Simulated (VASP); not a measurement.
# MgSi (P4/mmm) in VASP: a series of runs, part 2 of 2

VASP 6.6.1.

## (3) Relaxation of cell and atoms, BLYP

Contents of INCAR:

```
AGGAC = 1.0
AGGAX = 1.0
ALDAC = 0.0
ALDAX = 1.0
ALGO = Fast
EDIFF = 1E-6
EDIFFG = -0.01
ENCUT = 600
GGA = B5
IBRION = 2
ISIF = 3
ISMEAR = -1
LASPH = True
LCHARG = False
LREAL = False
LWAVE = False
NELM = 60
NSW = 40
PREC = Accurate
SIGMA = 0.05
```

Contents of KPOINTS:

```
k-points
0
Gamma
  7 7 6
```

Contents of POSCAR:

```
MgSi
1.0
    2.9083940000      0.0000000000      0.0000000000
    0.0000000000      2.9083940000      0.0000000000
    0.0000000000      0.0000000000      4.1034270000
Si Mg
1 1
Direct
    0.5000000000      0.5000000000      0.5000000000
    0.0000000000      0.0000000000      0.0000000000
```

Potentials or basis: VASP PAW PBE potentials, release 64 (Si, Mg).

Run with:

```
cat potpaw_PBE.64/Si/POTCAR potpaw_PBE.64/Mg/POTCAR > POTCAR
mpirun -np 1 vasp_std > vasp.out
```

Run time: 36 s. Hardware: 1 thread of Intel Xeon 6975P-C (Granite Rapids), shared host; peak memory 0.16 GiB.

It converged, with:

- Free energy: -5.1098 eV
- Relaxed volume: 18.24 Å³/atom
- Relaxed cell: a = 2.968 Å, b = 2.968 Å, c = 4.142 Å, α = 90.00°, β = 90.00°, γ = 90.00°
- Space group after relaxing (to 0.05 Å): P4/mmm (No. 123)
- Energy gained by relaxing: 7.5 meV/atom
- Ionic steps: 5
- Pressure after relaxing: 0.0 GPa
- Band gap on the k mesh: none (metal or under the smearing width)

Stress tensor (GPa, compression positive):
```
 0.07  0.00  0.00
 0.00  0.07  0.00
 0.00  0.00 -0.02
```

The path:
| step | energy change (eV) | largest force (eV/Å) | pressure (GPa) | volume (Å³) |
| --- | --- | --- | --- | --- |
| 1 | 0.0000 | 0.0000 | 2.77 | 34.71 |
| 2 | -0.0143 | 0.0000 | 0.28 | 36.24 |
| 3 | -0.0145 | 0.0000 | -0.03 | 36.45 |
| 4 | -0.0149 | 0.0000 | 0.00 | 36.47 |
| 5 | -0.0150 | 0.0000 | 0.04 | 36.49 |

Final structure:
```yaml
crystal:
  lattice:
    - [2.96809, 0.00000, 0.00000]
    - [0.00000, 2.96809, 0.00000]
    - [0.00000, 0.00000, 4.14193]
  atoms:
    - { symbol: Si, position: [0.50000, 0.50000, 0.50000] }
    - { symbol: Mg, position: [0.00000, 0.00000, 0.00000] }
```

Levels at points of the mesh, in eV from the Fermi level:
| k point | band 1 | band 2 | band 3 | band 4 | band 5 | band 6 | band 7 |
| --- | --- | --- | --- | --- | --- | --- | --- |
| (0.00, 0.00, 0.00) | -10.89 | -2.60 | -0.76 | 3.97 | 3.97 | 5.50 | 7.93 |
| (0.00, 0.00, 0.50) | -9.93 | -6.75 | 4.43 | 4.43 | 6.83 | 7.40 | 8.63 |

Caveat: the PAW data sets were made with another functional, which shifts forces and pressure a little.

## (4) Relaxation of cell and atoms, PBEsol

Contents of INCAR:

```
PREC = Accurate
ENCUT = 600
EDIFF = 1E-7
ISMEAR = -1
SIGMA = 0.05
LREAL = False
LASPH = True
NELM = 60
ALGO = Normal
ISIF = 3
LWAVE = False
LCHARG = False
GGA = PS
IBRION = 2
NSW = 60
EDIFFG = -0.01
```

Contents of KPOINTS:

```
regular mesh
0
Gamma
  8 8 6
```

POSCAR is that of step 3.

Potentials or basis: VASP PAW PBE potentials, release 64 (Si, Mg).

Run with:

```
cat potpaw_PBE.64/Si/POTCAR potpaw_PBE.64/Mg/POTCAR > POTCAR
mpirun -np 1 vasp_std > vasp.out
```

OUTCAR:

```text
PREC = Accurate
   ENCUT = 600
   EDIFF = 1E-7
   ISMEAR = -1
   LREAL = False
   LASPH = True
   NELM = 60
   ISIF = 3
   GGA = PS
   IBRION = 2
   NSW = 60
   EDIFFG = -0.01

 ion  position               nearest neighbor table
   1  0.500  0.500  0.500-   2 2.90   2 2.90   2 2.90   2 2.90   2 2.90   2 2.90   2 2.90   2 2.90

   2  0.000  0.000  0.000-   1 2.90   1 2.90   1 2.90   1 2.90   1 2.90   1 2.90   1 2.90   1 2.90

  LATTYP: Found a simple tetragonal cell.
 ALAT       =     2.9083940000
 C/A-ratio  =     1.4108910278

  Lattice vectors:

 A1 = (   2.9083940000,   0.0000000000,   0.0000000000)
 A2 = (   0.0000000000,   2.9083940000,   0.0000000000)
 A3 = (   0.0000000000,   0.0000000000,   4.1034270000)

Analysis of symmetry for initial positions (statically):
=====================================================================
 Subroutine PRICEL returns:
 Original cell was already a primitive cell.
[... 180 lines left out ...]

 k-point     1 :       0.0000    0.0000    0.0000
  band No.  band energies     occupation
      1      -5.1431      2.00000
      2       3.2655      2.00000
      3       5.0898      2.00000
      4      10.4702      0.00000
      5      10.4702      0.00000
      6      11.5286      0.00000
      7      14.4295      0.00000
[... 373 lines left out ...]
--------------------------------------- Ionic step        5  -------------------------------------------

 number of electron       6.0000000 magnetization

 Free energy of the ion-electron system (eV)
  ---------------------------------------------------
  ext. energy  EPLUGINS =         0.00000000
  ---------------------------------------------------
  free energy    TOTEN  =        -7.40342579 eV

  energy without entropy =       -7.39963113  energy(sigma->0) =       -7.40152846

 E-fermi :   6.2164     XC(G=0): -10.0594

 val. band max:        6.2057004450   @ k =   0.3750   0.0000   0.5000
 cond. band min:       6.2537017953   @ k =   0.2500   0.2500   0.1667
 fundamental gap:      0.0480013503
 Fermi energy:         6.2163747629

 k-point     1 :       0.0000    0.0000    0.0000
  band No.  band energies     occupation
      1      -5.0777      2.00000
      2       3.6290      2.00000
      3       5.5989      1.99999
      4      10.5662      0.00000
      5      10.5662      0.00000
      6      11.5876      0.00000
      7      14.5993      0.00000
[... 259 lines left out ...]
  FREE ENERGIE OF THE ION-ELECTRON SYSTEM (eV)
  ---------------------------------------------------
  free  energy   TOTEN  =        -7.4034257911 eV

  energy  without entropy=       -7.3996311338  energy(sigma->0) =       -7.40152846

 reached required accuracy - stopping structural energy minimisation
```

Run time: 28 s. Hardware: 1 thread of Intel Xeon Platinum 8259CL at 2.50GHz (Skylake/Cascade Lake), shared host; peak memory 0.17 GiB.

Results:

- Free energy: -7.4034 eV
- Relaxed volume: 16.93 Å³/atom
- Relaxed cell: a = 2.906 Å, b = 2.906 Å, c = 4.009 Å, α = 90.00°, β = 90.00°, γ = 90.00°
- Space group after relaxing (to 0.05 Å): P4/mmm (No. 123)
- Energy gained by relaxing: 5.6 meV/atom
- Ionic steps: 5
- Pressure after relaxing: 0.0 GPa
- Band gap on the k mesh: none (metal or under the smearing width)

Step by step:
```tsv
step	energy change (eV)	largest force (eV/Å)	pressure (GPa)	volume (Å³)
1	0.0000	0.0000	-1.89	34.71
2	-0.0110	0.0000	0.27	33.69
3	-0.0110	0.0000	0.19	33.72
4	-0.0111	0.0000	0.05	33.81
5	-0.0112	0.0000	-0.03	33.85
```

Final structure:
```yaml
crystal:
  lattice:
    - [2.90589, 0.00000, 0.00000]
    - [0.00000, 2.90589, 0.00000]
    - [0.00000, 0.00000, 4.00897]
  atoms:
    - { symbol: Si, position: [0.50000, 0.50000, 0.50000] }
    - { symbol: Mg, position: [0.00000, 0.00000, 0.00000] }
```

Levels at points of the mesh, in eV from the Fermi level:
```csv
k point,band 1,band 2,band 3,band 4,band 5,band 6
"(0.00, 0.00, 0.00)",-11.29,-2.59,-0.62,4.35,4.35,5.37
"(0.50, 0.00, 0.00)",-7.92,-5.92,0.09,2.86,3.16,4.51
"(0.50, 0.50, 0.00)",-4.40,-3.11,-3.11,0.35,2.96,5.75
"(0.00, 0.00, 0.50)",-10.18,-7.11,4.89,4.89,6.83,8.36
"(0.50, 0.00, 0.50)",-6.94,-4.87,-3.83,-1.51,7.20,10.50
"(0.50, 0.50, 0.50)",-3.26,-2.27,-2.27,-0.68,1.23,1.23
```

Caveat: the PAW data sets were made with another functional, which shifts forces and pressure a little.

## (5) The runs side by side

```csv
level,k mesh,ladder,other keys,gap on the mesh (eV),pressure (GPa),relaxed volume (Å³/atom)
BLYP+D4,9 × 9 × 7,-,-,none,0.0,17.34
BLYP,7 × 7 × 6,-,k = 7 × 7 × 6,none,0.0,18.24
PBEsol,8 × 8 × 6,gaps,-,none,0.0,16.93
```

Alike in all rows: task relaxation of cell and atoms; potentials or basis VASP PAW PBE potentials, release 64 (Si, Mg); no spin polarisation; cell relaxed; cutoff (eV) 600; smearing fermi-dirac 0.05 eV.

Caveats: the PAW data sets were made with another functional, which shifts forces and pressure a little; pairwise dispersion overbinds metals, which lowers pressure and volume (some runs).

Absolute energies hang on the potentials; compare differences alone.
